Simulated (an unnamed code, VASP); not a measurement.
**Two plane-wave programs on MgTe**

```
CELL_PARAMETERS angstrom
3.25466 3.25466 0.00000
-3.25466 3.25466 0.00000
0.00000 0.00000 6.37912
ATOMIC_POSITIONS crystal
Mg 0.00000 0.00000 0.00000
Mg 0.50000 0.50000 0.50000
Te 0.50000 0.00000 0.25000
Te 0.00000 0.50000 0.75000
```

Change from the starting cell: strain along c alone, the other axes held, atoms relaxed: -2.0 %.

Alike in both runs: task single point; functional PBE; k mesh 6 × 6 × 4; occupations gaussian, width 0.02 eV; no spin polarisation.

|  | VASP | unnamed code |
| --- | --- | --- |
| version | VASP 6.6.1 | unnamed code |
| potentials or method | VASP PAW PBE potentials, release 64 (Mg, Te) | scalar-relativistic, plane waves, PAW |
| plane-wave cutoff (eV) | 520 | 420 |
| valence electrons in the cell | 16 | 52 |

The unnamed code gave:

```
gap on the k mesh at the Fermi level (eV)       : 2.38
least direct gap on the mesh (eV)               : 2.38
pressure (GPa)                                  : 0.7
largest component of the traceless stress (GPa) : 0.18
```

Task: Which values does VASP return?

Result: gap on the k mesh at the Fermi level (eV): 2.37; least direct gap on the mesh (eV): 2.37; pressure (GPa): 0.7; largest component of the traceless stress (GPa): 0.18.

With one functional, cell and mesh, what is left measures potentials, basis and numerics. The two sets of potentials don't hold the same shells in valence.

Caveats: spin-orbit coupling is left out, which moves the levels of the heavy elements. A k mesh can miss the band edges.
